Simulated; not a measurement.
The system is TiGeSb.

```xyz
6
Lattice="3.7022 0.0000 0.0000 0.0000 3.7022 0.0000 0.0000 0.0000 8.2137" Properties=species:S:1:pos:R:3 pbc="T T T"
Sb    0.0000    1.8511    3.1577
Sb    1.8511    0.0000    5.0560
Ge    1.8511    1.8511    0.0000
Ge    0.0000    0.0000    0.0000
Ti    0.0000    1.8511    6.1705
Ti    1.8511    0.0000    2.0432
```

Base run:

- Program: an electronic-structure code
- Functional: r2SCAN
- Potentials or basis: built-in PAW
- Cutoff: 500 eV (not typed: the program's choice for these potentials)
- k mesh: 7 × 7 × 4
- Occupations: fermi-dirac, width 0.05 eV
- Spin: no spin polarisation
- Hubbard terms: Ti d U = 6 eV

Its results: band gap on the k mesh none (metal or under the smearing width); pressure 8.5 GPa; largest force 0.608 eV/Å.

The run is repeated on the same cell with these changes: hubbard terms from Ti d U = 6 eV to Ti d U = 2 eV. What comes out?

Band gap on the k mesh none (metal or under the smearing width); pressure 1.7 GPa; largest force 0.117 eV/Å.

Caveats: spin-orbit coupling is left out, which moves the levels of the heavy elements; U without spin polarisation on a metal has little footing; the PAW data sets come from PBE, with cores solved anew for the run's functional, which leaves a small shift of forces and pressure; the U is typed as a test and isn't derived for this compound.

Time and hardware: of two timed runs behind this (r2SCAN+U band structure; inputs of 6 atoms), the shorter took 38 s of wall time and the longer 2.7 min, on 2 threads of Arm Neoverse V1. Launch command: `dft run input.yaml --threads 2 --pin off --max-ram 5632MiB --backend cpu --events-out ev --progress --plain --runs-dir out`. The hosts were shared, so the times are rough. The program was a development build.
